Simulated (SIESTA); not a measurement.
The system is SrC2.

```xyz
3
Lattice="-2.0572 2.0572 3.3830 2.0572 -2.0572 3.3830 2.0572 2.0572 -3.3830" Properties=species:S:1:pos:R:3 pbc="T T T"
Sr    0.0000    0.0000    0.0000
C     0.0000    0.0000    3.9784
C     0.0000    0.0000    2.7876
```

| Item | Value |
| --- | --- |
| Program | SIESTA 5.4.2 |
| Task | single point |
| Functional | PBE |
| Potentials or basis | PseudoDojo 0.4 standard (PBE files) |
| Basis | DZP (energy shift 0.003 Ry; two zetas on semicore shells; d shell added on Sr) |
| Grid cutoff | 500 Ry |
| Energy shift | 0.003 Ry |
| k mesh | 9 × 9 × 9 |
| Occupations | fermi-dirac, width 0.05 eV |
| Spin | no spin polarisation |

On this cell: pressure 11.2 GPa; largest force 10.413 eV/Å; band gap on the k mesh 1.99 eV, indirect (least direct gap 2.75 eV).

The same run follows on a disturbed copy (atoms moved at random, drawn with an rms of 0.05 Å):

```xyz
3
Lattice="-2.0572 2.0572 3.3830 2.0572 -2.0572 3.3830 2.0572 2.0572 -3.3830" Properties=species:S:1:pos:R:3 pbc="T T T"
Sr   -0.0215    0.0150   -0.0216
C     0.0226    0.0450    3.9860
C     0.0310    0.0454    2.8114
```

Task: What changes?

Result: The energy moves by +64.1 meV/atom; pressure 13.4 GPa; largest force 12.739 eV/Å; band gap on the k mesh 2.05 eV, indirect (least direct gap 2.79 eV).

Forces on the atoms (eV/Å):
```
Sr    0.116   0.074   0.133
C    -0.136  -0.040  12.607
C     0.019  -0.034 -12.739
```

Stress tensor (GPa, compression positive):
```
-0.47  0.07 -0.38
 0.07 -0.47 -0.03
-0.38 -0.03 41.05
```

Caveats: an odd mesh through Γ misses points on the zone boundary, where band edges often lie; the basis of atomic orbitals isn't converged, which shifts pressures, moduli and gaps; forces of over 1 eV/Å show positions far from the minimum, so gaps and moduli don't describe the material at rest (some runs).

Of two timed runs behind this (PBE single point; inputs of 3 atoms), the shorter took 41 s of wall time and the longer 42 s, on one thread of Arm Neoverse V1. Launch command: `siesta SrC2.fdf > SrC2.out 2>&1`. The hosts were shared, so the times are rough.
